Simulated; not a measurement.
**CaRh2O4 — field gradients at the nuclei**

The cell is a structure deposited in the COD whose atoms were relaxed with PBE, the cell held.

Space group Pnma (No. 62); a = 9.0354, b = 3.0340, c = 10.7062 Å.

```csv
site,Wyckoff,site symmetry,x,y,z
Ca,4c,.m.,0.2350,0.2500,0.3387
Rh5,4c,.m.,0.0919,0.2500,0.5983
Rh9,4c,.m.,0.0532,0.2500,0.1165
O13,4c,.m.,0.3056,0.2500,0.6682
O17,4c,.m.,0.3815,0.2500,0.9700
O21,4c,.m.,0.4556,0.2500,0.2139
O25,4c,.m.,0.0906,0.2500,0.9273
```

One atom of each set is listed.

All values are calculated (DFT, PBE, plane waves and PAW, scalar-relativistic, 420 eV cutoff, Γ-centred 3×7×2 k-points, Fermi–Dirac smearing 0.02 eV), not measured.

Conventions: |V_zz| ≥ |V_yy| ≥ |V_xx|, η = (V_xx − V_yy)/V_zz, C_Q = eQV_zz/h.

⁴³Ca: I = 7/2, Q = -40.80 mb; ¹⁷O: I = 5/2, Q = -25.58 mb. Q values from Pyykkö, Mol. Phys. 116, 1328 (2018).

Task: Which values are expected at the nuclei?

Result: 

```json
{"site": "Ca", "atoms": "4", "first shell": "8 O at 2.32–2.59 Å", "V_zz (10²¹ V/m²)": "-1.24", "η": "0.14", "C_Q (MHz)": "1.22"}
{"site": "Rh5", "atoms": "4", "first shell": "6 O at 2.00–2.07 Å", "V_zz (10²¹ V/m²)": "3.01", "η": "0.87", "C_Q (MHz)": "–"}
{"site": "Rh9", "atoms": "4", "first shell": "6 O at 2.02–2.06 Å", "V_zz (10²¹ V/m²)": "-2.03", "η": "0.02", "C_Q (MHz)": "–"}
{"site": "O13", "atoms": "4", "first shell": "3 Rh at 2.06–2.07 Å, 2 Ca at 2.40 Å", "V_zz (10²¹ V/m²)": "-7.15", "η": "0.40", "C_Q (MHz)": "4.42"}
{"site": "O17", "atoms": "4", "first shell": "3 Rh at 2.04–2.06 Å, 2 Ca at 2.32 Å", "V_zz (10²¹ V/m²)": "-4.00", "η": "0.45", "C_Q (MHz)": "2.47"}
{"site": "O21", "atoms": "4", "first shell": "3 Rh at 2.00–2.02 Å, 1 Ca at 2.40 Å; also 1 Ca at 2.59 Å", "V_zz (10²¹ V/m²)": "-12.71", "η": "0.33", "C_Q (MHz)": "7.86"}
{"site": "O25", "atoms": "4", "first shell": "3 Rh at 2.05 Å, 2 Ca at 2.38 Å", "V_zz (10²¹ V/m²)": "-3.62", "η": "0.16", "C_Q (MHz)": "2.24"}
```

Rh has no stable isotope with a ground-state quadrupole moment in the table, so no C_Q is given.

At this cell the PBE pressure is 13 GPa (principal stresses up to 17 GPa in size), so with PBE the cell would grow if it were relaxed. The entry's cell may itself be off. Without spin–orbit coupling (the program notes it for Rh) the gradients can shift by some per cent, and by up to a factor of two, as the program warns. With these PAW files V_zz is typically within 2 to 3 % of all-electron values, but misses above 10 % occur on Rh.

Time and hardware: the run behind this (28 atoms in its input) took 5.1 min on one thread of Arm Neoverse V1, with a peak memory of 1 GiB. The command was `dft run input.yaml --threads 1 --pin off --max-ram 3072MiB --backend cpu --events-out ev --progress --plain --runs-dir out`. The host was shared with other jobs. The program was a development build.
